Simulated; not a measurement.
## Li2O

The computed numbers are results of PBEsol, scalar-relativistic (no spin polarisation) in a plane-wave PAW code at 420 eV, Γ-centred 12×12×12 mesh. The datasets are the program's generated set soft_2.

```xyz
3
Lattice="0.0000 2.2901 2.2901 2.2901 0.0000 2.2901 2.2901 2.2901 0.0000" Properties=species:S:1:pos:R:3 pbc="T T T"
Li    1.1451    1.1451    1.1451
Li    3.4352    3.4352    3.4352
O     0.0000    0.0000    0.0000
```

The chain of runs began from a cell as deposited in COD, expanded in volume.

Question: What is the static dielectric tensor, the lattice's part included?

Answer: 7.46 (isotropic)

Question: Give the Born effective charges (a third of the trace, site by site).

Answer: Li 0.90; O -1.79 e.

Question: List the optical modes at the zone centre without the LO–TO term, with degeneracy and infrared intensity.

Answer: 
| ω (cm⁻¹) | degeneracy | IR intensity ((D/Å)²/u) |
| --- | --- | --- |
| 443 | 3 | 30.00 |
| 535 | 3 | 0.00 |

Question: Where do the optical modes lie for q → 0 along (0.00, 1.00, 0.00), with the long-range field?

Answer: 443 (×2), 535 (×3), 706 cm⁻¹.

Question: Sketch the imaginary part of the dielectric function for independent particles (no excitons, no local fields), averaged over directions.

Answer: On a grid of 0.25 eV up to 12 eV it peaks at 7.00 eV with ε2 = 5.4; the gap on the mesh is 4.88 eV, and the smallest direct one, where absorption can begin, 5.34 eV.
| ħω (eV) | ε2 |
| --- | --- |
| 0.00 | 0.00 |
| 0.50 | 0.00 |
| 1.00 | 0.00 |
| 1.50 | 0.00 |
| 2.00 | 0.00 |
| 2.50 | 0.00 |
| 3.00 | 0.00 |
| 3.50 | 0.00 |
| 4.00 | 0.00 |
| 4.50 | 0.00 |
| 5.00 | 0.00 |
| 5.50 | 0.45 |
| 6.00 | 0.92 |
| 6.50 | 2.72 |
| 7.00 | 5.36 |
| 7.50 | 4.39 |
| 8.00 | 3.96 |
| 8.50 | 4.66 |
| 9.00 | 2.50 |
| 9.50 | 0.33 |
| 10.00 | 0.11 |
| 10.50 | 0.23 |
| 11.00 | 2.90 |
| 11.50 | 2.74 |
| 12.00 | 3.01 |

An ε∞ of 2.94 means a refractive index of √ε∞ = 1.72 below the gap, far above the lattice modes.

With one infrared-active mode the Lyddane–Sachs–Teller relation ties the modes to the static constant, ε0 = 7.46, which is built from the same mode and Born charges: ω_LO = ω_TO √(ε0/ε∞) = 443.4 × √(7.46/2.94) = 706 cm⁻¹, and the run has a mode at 706 cm⁻¹.

The mean Born charge of Li is 0.90 against a formal +1. 

Semilocal functionals make the gap too small and so ε∞ somewhat too large.

Li2O appears here as a strongly polar, wide-gap insulator in which ionic displacement supplies more than half of the static dielectric response. In the infrared-active mode at 443 cm⁻¹ the Li sublattices move together against oxygen. The resulting dipole, only weakly screened by the electrons, creates the macroscopic field that lifts the longitudinal branch to 706 cm⁻¹. In the Raman-active mode at 535 cm⁻¹ the two Li sublattices move against each other while oxygen stays at rest. Their dipoles cancel, so the triplet remains unsplit.

The Born charges, close to nominal, fit largely ionic bonding with little dynamical charge transfer, though they are not static atomic charges. The tetrahedral Li and cubic O site symmetries of the antifluorite structure make each Born tensor isotropic, so the averages conceal no directional dependence. The lowest gap on the mesh is indirect, which explains why direct absorption starts above it. Zone-centre frequencies alone do not establish dynamical stability at other wavevectors.

Wall times: PBEsol single point (3 atoms), 3 s; PBEsol phonon run, 7 s. They ran on 4 threads of Arm Neoverse V2. Launch command: `dft run input.yaml --threads 4 --pin off --max-ram 7168MiB --backend cpu --events-out ev --progress --plain --runs-dir out`. The times give a sense of scale, and aren't a controlled comparison. The hosts were shared with other jobs. The program was a development build.
